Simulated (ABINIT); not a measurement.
AlAs:

```xyz
2
Lattice="0.0000 2.8304 2.8304 2.8304 0.0000 2.8304 2.8304 2.8304 0.0000" Properties=species:S:1:pos:R:3 pbc="T T T"
As    4.2456    4.2456    4.2456
Al    0.0000    0.0000    0.0000
```

Base run:

* Program: ABINIT 10.8.3 (patched build)
* Functional: r2SCAN
* Potentials or basis: unnamed-code PAW PBE default generated set, frozen core
* Cutoff: 490 eV
* k mesh: 8 × 8 × 8
* Occupations: fermi-dirac, width 0.05 eV
* Spin: no spin polarisation

Its results: band gap on the k mesh 1.80 eV, indirect (least direct gap 2.70 eV); pressure 0.6 GPa.

Q: After a change of settings the same cell gave: band gap on the k mesh 1.70 eV, indirect (least direct gap 2.51 eV); pressure 2.0 GPa. Which change was it?
A. potentials or basis from unnamed-code PAW PBE default generated set, frozen core to PseudoDojo NC SR PBE v0.4.1 standard; cutoff from 490 eV to 1361 eV
B. potentials or basis from unnamed-code PAW PBE default generated set, frozen core to JTH PAW PBE v2.0
C. potentials or basis from unnamed-code PAW PBE default generated set, frozen core to unnamed-code NC r2SCAN; cutoff from 490 eV to 1469 eV
D. potentials or basis from unnamed-code PAW PBE default generated set, frozen core to SG15 NC PBE v1.2; cutoff from 490 eV to 1143 eV; valence electrons from 18 to 16

A: D.

Caveats: the PAW data sets were made with another functional, which shifts forces and pressure a little (some runs); the atomic spheres overlap (some runs); the potentials were made for another functional, which shifts forces and pressure (some runs).

Run times: 5 timed runs behind this (r2SCAN band structure; inputs of 2 atoms) took 52 s to 12 min of wall time each (median 2.3 min), on 4 MPI ranks of Arm Neoverse V1. Launch command: `mpirun --bind-to none -np 4 abinit run.abi > log 2>&1`. The hosts were shared with other jobs.
